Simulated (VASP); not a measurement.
# GaAs (P6_3mc) in VASP: notebook, part 2 of 2

VASP 6.6.1. The steps go on from the part before.

**6. Single point, PBE**

INCAR reads:

```
PREC = Accurate
ENCUT = 520
EDIFF = 1E-7
ISMEAR = 0
SIGMA = 0.027000000000000003
LREAL = False
LASPH = True
NELM = 100
ALGO = Fast
ISIF = 2
LWAVE = False
LCHARG = False
GGA = PE
NBANDS = 26
```

KPOINTS reads:

```
Automatic mesh
0
Gamma
  8 8 4
```

POSCAR reads:

```
GaAs
1.0
    3.9935904432      0.0000000000      0.0000000000
   -1.9967952216      3.4585507761      0.0000000000
    0.0000000000      0.0000000000      6.5861091900
As Ga
2 2
Direct
    0.6666666667      0.3333333333      0.8740159000
    0.3333333333      0.6666666667      0.3740159000
    0.6666666667      0.3333333333      0.4999841000
    0.3333333333      0.6666666667      0.9999841000
```

Potentials or basis: VASP PAW PBE potentials, release 64 (As, Ga_d).

Launch:

```console
$ cat potpaw_PBE.64/As/POTCAR potpaw_PBE.64/Ga_d/POTCAR > POTCAR
$ mpirun -np 1 vasp_std > vasp.out
```

OUTCAR:

```text
PREC = Accurate
   ENCUT = 520
   EDIFF = 1E-7
   ISMEAR = 0
   LREAL = False
   LASPH = True
   NELM = 100
   ISIF = 2
   GGA = PE

 ion  position               nearest neighbor table
   1  0.667  0.333  0.874-   4 2.45   4 2.45   4 2.45   3 2.46
   2  0.333  0.667  0.374-   3 2.45   3 2.45   3 2.45   4 2.46
   3  0.667  0.333  0.500-   2 2.45   2 2.45   2 2.45   1 2.46
   4  0.333  0.667  1.000-   1 2.45   1 2.45   1 2.45   2 2.46

  LATTYP: Found a hexagonal cell.
 ALAT       =     3.9935904432
 C/A-ratio  =     1.6491699096

  Lattice vectors:

 A1 = (   3.9935904432,   0.0000000000,   0.0000000000)
 A2 = (  -1.9967952216,   3.4585507761,   0.0000000000)
 A3 = (   0.0000000000,   0.0000000000,   6.5861091900)

Analysis of symmetry for initial positions (statically):
=====================================================================
 Subroutine PRICEL returns:
 Original cell was already a primitive cell.

 Routine SETGRP: Setting up the symmetry group for a
 hexagonal supercell.

 Subroutine GETGRP returns: Found 12 space group operations
 (whereof  6 operations were pure point group operations)
 out of a pool of 24 trial point group operations.

The static configuration has the point symmetry C_3v.
 The point group associated with its full space group is C_6v.

Analysis of symmetry for dynamics (positions and initial velocities):
=====================================================================
 Subroutine PRICEL returns:
 Original cell was already a primitive cell.

 Routine SETGRP: Setting up the symmetry group for a
 hexagonal supercell.

 Subroutine GETGRP returns: Found 12 space group operations
 (whereof  6 operations were pure point group operations)
 out of a pool of 24 trial point group operations.

The dynamic configuration has the point symmetry C_3v.
 The point group associated with its full space group is C_6v.

 Subroutine INISYM returns: Found 12 space group operations
 (whereof  6 operations are pure point group operations),
 and found     1 'primitive' translations

----------------------------------------------------------------------------------------

                                     Primitive cell

  volume of cell :      90.9676

  direct lattice vectors                    reciprocal lattice vectors
     3.993590443  0.000000000  0.000000000     0.250401240  0.144569223  0.000000000
    -1.996795222  3.458550776  0.000000000     0.000000000  0.289138447  0.000000000
     0.000000000  0.000000000  6.586109190     0.000000000  0.000000000  0.151834713

  length of vectors
     3.993590443  3.993590443  6.586109190     0.289138447  0.289138447  0.151834713

  position of ions in fractional coordinates (direct lattice)
     0.666666667  0.333333333  0.874015900
     0.333333333  0.666666667  0.374015900
     0.666666667  0.333333333  0.499984100
     0.333333333  0.666666667  0.999984100

  ion indices of the primitive-cell ions
   primitive index   ion index
                 1           1
                 2           2
                 3           3
                 4           4

----------------------------------------------------------------------------------------

 KPOINTS: Automatic mesh

Automatic generation of k-mesh.
[... 24 lines left out ...]
  0.125000  0.000000  0.000000      6.000000
  0.250000  0.000000  0.000000      6.000000
  0.375000  0.000000  0.000000      6.000000
  0.500000  0.000000  0.000000      3.000000
  0.125000  0.125000  0.000000      6.000000
[... 16 lines left out ...]
  0.250000  0.000000  0.500000      6.000000
  0.375000  0.000000  0.500000      6.000000
 [... further k-points ...]
   k-points           NKPTS =     30   k-points in BZ     NKDIM =     30   number of bands    NBANDS=     26
   number of dos      NEDOS =    301   number of ions     NIONS =      4
   total plane-waves  NPLWV =  45000
   dimension x,y,z NGX =    30 NGY =   30 NGZ =   50
   dimension x,y,z NGXF=    60 NGYF=   60 NGZF=  100
   ions per type =               2   2
   NGX,Y,Z   is equivalent  to a cutoff of  12.49, 12.49, 12.62 a.u.
   NGXF,Y,Z  is equivalent  to a cutoff of  24.98, 24.98, 25.24 a.u.
 SYSTEM =  unknown system
   PREC   = accura    normal or accurate (medium, high low for compatibility)
   ISTART =      0    job   : 0-new  1-cont  2-samecut
   ICHARG =      2    charge: 1-file 2-atom 10-const
   ISPIN  =      1    spin polarized calculation?
   LNONCOLLINEAR =      F non collinear calculations
   LSORBIT =      F    spin-orbit coupling
   LASPH  =      T    aspherical Exc in radial PAW
   ENCUT  =  520.0 eV  38.22 Ry    6.18 a.u.   7.43  7.43 12.25*2*pi/ulx,y,z
   NELM   =    100;   NELMIN=  2; NELMDL= -5     # of ELM steps
   EDIFF  = 0.1E-06   stopping-criterion for ELM
   LREAL  =      F    real-space projection
   EDIFFG = 0.1E-05   stopping-criterion for IOM
   NSW    =      0    number of steps for IOM
   IBRION =     -1    ionic relax: 0-MD 1-quasi-New 2-CG
   NFREE  =      0    steps in history (QN), initial steepest desc. (CG)
   ISIF   =      2    stress and relaxation
   ISYM   =      2    0-nonsym 1-usesym 2-fastsym
   POTIM  = 0.5000    time-step for ionic-motion
   TEBEG  =    0.0;   TEEND  =   0.0 temperature during run
   PSTRESS=    0.0 pullay stress
   NELECT =      36.0000    total number of electrons
   NUPDOWN=      -1.0000    fix difference up-down
   EMIN   =  10.00;   EMAX   =-10.00  energy-range for DOS
   EFERMI =   0.00;   METHOD = LEGACY
   ISMEAR =     0;   SIGMA  =   0.03  broadening in eV -4-tet -1-fermi 0-gaus
   EFERMI_NEDOS =   21; number of points for ismear=-14 and -15
   IALGO  =     68    algorithm
   IMIX   =      4    mixing-type and parameters
     AMIX     =   0.40;   BMIX     =  1.00
     AMIX_MAG =   1.60;   BMIX_MAG =  1.00
  volume/ion in A,a.u.               =      22.74       153.47
  Fermi-wavevector in a.u.,A,eV,Ry     =   1.201933  2.271323 19.655549  1.444642
  Thomas-Fermi vector in A             =   2.337728
   LORBIT       =      0    0 simple, 1 ext, 2 COOP (PROOUT), +10 PAW based schemes
   GGA     = PE    functional components
   LHFCALC =     F    Hartree Fock is set to
   AEXX    =    0.0000 exact exchange contribution
   IVDW    =     0    specifies the selected vdW correction
   LEPSILON=     F    determine dielectric tensor
   LRPA    =     F    only Hartree local field effects (RPA)
 non-spin polarized calculation
 RMM-DIIS sequential band-by-band and
 Gauss-broadening in eV      SIGMA  =   0.03
  energy-cutoff  :      520.00
  volume of cell :       90.97
 maximum number of plane-waves:      2475
 NGX is ok and might be reduce to    30
   NGX = 15   NGY = 15   NGZ = 25

 number of electron      35.9999964 magnetization

 Free energy of the ion-electron system (eV)
  ---------------------------------------------------
  ext. energy  EPLUGINS =         0.00000000
  ---------------------------------------------------
  free energy    TOTEN  =       -16.46448293 eV

  energy without entropy =      -16.46448293  energy(sigma->0) =      -16.46448293

 E-fermi :   4.1558     XC(G=0):  -9.5524

 val. band max:        3.9663957799   @ k =   0.0000   0.0000   0.0000
 cond. band min:       4.4394752349   @ k =   0.0000   0.0000   0.0000
 fundamental gap:      0.4730794550
 Fermi energy:         4.1558327290

 k-point     1 :       0.0000    0.0000    0.0000
  band No.  band energies     occupation
      1     -11.0097      2.00000
      2     -10.9330      2.00000
      3     -10.9298      2.00000
      4     -10.9298      2.00000
      5     -10.9175      2.00000
      6     -10.9175      2.00000
[... 685 lines left out ...]
     25      11.8124      0.00000
     26      11.8172      0.00000

 [... further k-points ...]

------------------------ aborting loop because EDIFF is reached ----------------------------------------

  FORCE on cell =-STRESS in cart. coord.  units (eV):
  Direction    XX          YY          ZZ          XY          YZ          ZX
  --------------------------------------------------------------------------------------
  -------------------------------------------------------------------------------------
  Total        1.6960822      1.6960822      1.6330904      0.0000000      0.0000000      0.0000000
  in kB       29.8724521     29.8724521     28.7630005      0.0000000      0.0000000      0.0000000
  external PRESSURE =      29.5026349 kB  Pullay stress =       0.0000000 kB

 VOLUME and BASIS-vectors are now :
 -----------------------------------------------------------------------------
  energy-cutoff  :      520.00
  volume of cell :       90.97
      direct lattice vectors                 reciprocal lattice vectors
     3.993590443  0.000000000  0.000000000     0.250401240  0.144569223  0.000000000
    -1.996795222  3.458550776  0.000000000     0.000000000  0.289138447  0.000000000
     0.000000000  0.000000000  6.586109190     0.000000000  0.000000000  0.151834713

 POSITION                                       TOTAL-FORCE (eV/Angst)
 -----------------------------------------------------------------------------------
      1.99680      1.15285      5.75636        -0.000000      0.000000     -0.014750
     -0.00000      2.30570      2.46331        -0.000000      0.000000     -0.014750
      1.99680      1.15285      3.29295        -0.000000     -0.000000      0.014750
     -0.00000      2.30570      6.58600         0.000000      0.000000      0.014750
 -----------------------------------------------------------------------------------
    total drift:                               -0.000000     -0.000000      0.000319

  FREE ENERGIE OF THE ION-ELECTRON SYSTEM (eV)
  ---------------------------------------------------
  free  energy   TOTEN  =       -16.4644829305 eV

  energy  without entropy=      -16.4644829305  energy(sigma->0) =      -16.46448293
```

OSZICAR:

```text
N       E                     dE             d eps       ncg     rms          rms(c)
DAV:   1     0.244659426277E+03    0.24466E+03   -0.16991E+04  1588   0.195E+03
DAV:   2     0.136730313261E+02   -0.23099E+03   -0.22176E+03  1674   0.443E+02
DAV:   3    -0.158187699129E+02   -0.29492E+02   -0.29096E+02  1966   0.124E+02
DAV:   4    -0.167706163097E+02   -0.95185E+00   -0.94907E+00  1784   0.229E+01
DAV:   5    -0.167899123561E+02   -0.19296E-01   -0.19278E-01  1988   0.317E+00    0.408E+00
RMM:   6    -0.165023197102E+02    0.28759E+00   -0.41197E-01  2254   0.456E+00    0.240E+00
RMM:   7    -0.164636852307E+02    0.38634E-01   -0.23259E-01  2103   0.193E+00    0.775E-01
RMM:   8    -0.164634460988E+02    0.23913E-03   -0.29650E-02  2275   0.151E+00    0.151E-01
RMM:   9    -0.164641129372E+02   -0.66684E-03   -0.66644E-03  2291   0.606E-01    0.641E-02
RMM:  10    -0.164644359020E+02   -0.32296E-03   -0.11364E-03  2433   0.250E-01    0.234E-02
RMM:  11    -0.164644764888E+02   -0.40587E-04   -0.20913E-04  2226   0.113E-01    0.665E-03
RMM:  12    -0.164644820594E+02   -0.55706E-05   -0.55227E-05  2496   0.558E-02    0.503E-03
RMM:  13    -0.164644823700E+02   -0.31059E-06   -0.10166E-05  2387   0.274E-02    0.849E-04
RMM:  14    -0.164644828349E+02   -0.46485E-06   -0.34011E-06  2398   0.128E-02    0.956E-04
RMM:  15    -0.164644829305E+02   -0.95655E-07   -0.33335E-07  1648   0.543E-03
   1 F= -.16464483E+02 E0= -.16464483E+02  d E =-.497172E-25
```

Run time: 1.7 min. Hardware: 1 thread of Intel Xeon Platinum 8259CL at 2.50GHz (Skylake/Cascade Lake), shared host; peak memory 0.23 GiB.

Results:

```yaml
Free_energy: -16.4645 eV
Pressure: 3.0 GPa
Largest_force: 0.015 eV/Å
Band_gap_on_the_k_mesh: 0.47 eV, direct
```

Forces on the atoms (eV/Å):
```
As   0.000  0.000 -0.015
As   0.000  0.000 -0.015
Ga   0.000  0.000  0.015
Ga   0.000  0.000  0.015
```

A k mesh can miss the band edges. A hybrid or GW would open this gap; PBE tends to underestimate it.

**7. The reference run**

An earlier run on the cell as given: functional PBEsol; potentials or basis VASP PAW PBE potentials, release 64 (As, Ga_d); cutoff 520 eV; k mesh 8 × 8 × 4; occupations fermi-dirac, width 0.05 eV; no spin polarisation.

- Pressure: -0.2 GPa
- Largest force: 0.007 eV/Å
- Band gap on the k mesh: 0.41 eV, direct

**8. Overview**

| task | level | cell | cutoff (eV) | smearing | ladder | gap on the mesh (eV) | pressure (GPa) | relaxed volume (Å³/atom) | largest force (eV/Å) |
| --- | --- | --- | --- | --- | --- | --- | --- | --- | --- |
| relaxation of cell and atoms | TPSS | relaxed | 600 | fermi-dirac 0.05 eV | - | 0.47 | 0.0 | 23.23 | - |
| relaxation of cell and atoms | revTPSS | relaxed | 600 | fermi-dirac 0.05 eV | - | 0.69 | 0.0 | 22.69 | 0.01 |
| relaxation of cell and atoms | MS2 | relaxed | 600 | fermi-dirac 0.05 eV | - | 0.92 | 0.0 | 22.62 | 0.01 |
| single point | PBE | as given | 520 | gaussian 0.019 eV | - | 0.47 | 2.9 | - | 0.01 |
| single point | PBE | as given | 520 | gaussian 0.027 eV | - | 0.47 | 3.0 | - | 0.01 |
| single point | PBEsol | as given | 520 | fermi-dirac 0.05 eV | free | 0.41 | -0.2 | - | 0.01 |

Alike in all rows: potentials or basis VASP PAW PBE potentials, release 64 (As, Ga_d); no spin polarisation; k mesh 8 × 8 × 4.

On the cell as given the gap runs from 0.41 eV (PBEsol) to 0.47 eV (PBE). The pressure there spans -0.2 GPa (PBEsol) to 3.0 GPa (PBE); a positive pressure means that this level wants a larger cell, a negative one a smaller.

Caveats: the PAW data sets were made with another functional, which shifts forces and pressure a little (some runs).

Total energies depend on the potentials used, so only differences within one code and one set of settings carry meaning.
